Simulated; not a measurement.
**GeS: an elastic constant from a strain scan**

Computed with DFT PBEsol, scalar-relativistic, plane waves, PAW. The runs took a 420 eV cutoff, a Γ-centred 10×10×10 mesh and Gaussian smearing (0.03 eV). No spin polarisation. Energies are free energies at this smearing, counted from the undisturbed cell; pressure is positive in compression.

The starting cell (relaxed at this level; this form isn't the usual structure):

```
CELL_PARAMETERS angstrom
1.90590 -5.27562 0.00000
1.90590 5.27562 0.00000
0.00000 0.00000 3.79550
ATOMIC_POSITIONS crystal
Ge 0.86944 0.13056 0.25000
Ge 0.13056 0.86944 0.75000
S 0.64408 0.35592 0.25000
S 0.35592 0.64408 0.75000
```

The cell holds layers, chains or molecules and no dispersion correction was added, so their binding is poorly described.

The cell is strained by ε times the Voigt pattern (0, 1, 0, 0, 0, 0) (xx, yy, zz, yz, xz, xy; engineering shear) with fractional coordinates fixed. The cell holds 4 atoms in V0 = 76.33 Å³. The stress column is τ = (1/V0) dE/dε, got from the stress tensor σ (compression positive) at each point as −det(1 + εP) σ : P(1 + εP)⁻¹, with P the pattern as a tensor.

| ε | ΔE (meV/atom) | τ (GPa) |
| --- | --- | --- |
| -0.0400 | 20.440 | -9.259 |
| -0.0200 | 4.711 | -4.126 |
| 0.0000 | 0.000 | 0.015 |
| 0.0100 | 1.074 | 1.754 |
| 0.0300 | 8.847 | 4.649 |
| 0.0400 | ? | ? |

Problem. Which combination of elastic constants does this scan measure, and how large is it?

Solution. For small ε, τ = τ0 + Kε with K = pᵀCp, which for this pattern is C22 in the Cartesian frame shown. The parabola through τ at ε = -0.0200, 0 and 0.0100 has slope K = 185 GPa at zero. The energies per cell, E = NΔE, of the same two points give K = 2[E(ε₊)/ε₊ − E(ε₋)/ε₋]/[(ε₊ − ε₋)V0] = 192 GPa, in agreement. These are clamped-ion values.

Problem. Predict the withheld row at ε = 0.0400 from the harmonic law, and compare.

Solution. ΔE = V0(τ0 ε + Kε²/2)/N = 17.692 meV/atom and τ = 7.41 GPa. The calculation gives 15.107 meV/atom and 5.83 GPa: the energy lies 15 % below the harmonic value, as bonds soften when stretched.

Forces appear on the atoms along this scan, and letting them relax would lower the energy and soften the response.

Timing: 6 of the runs behind this (PBEsol single point; inputs of 4 atoms) took 12 to 21 s of wall time each (median 17 s), on 1 to 2 threads of Arm Neoverse V2 or Intel Xeon Platinum 8259CL (Skylake/Cascade Lake). Launch command of the longest: `dft run input.yaml --threads 1 --pin off --max-ram 2560MiB --backend cpu --events-out ev --progress --plain --runs-dir out`. The hosts were shared with other jobs. The program was a development build.
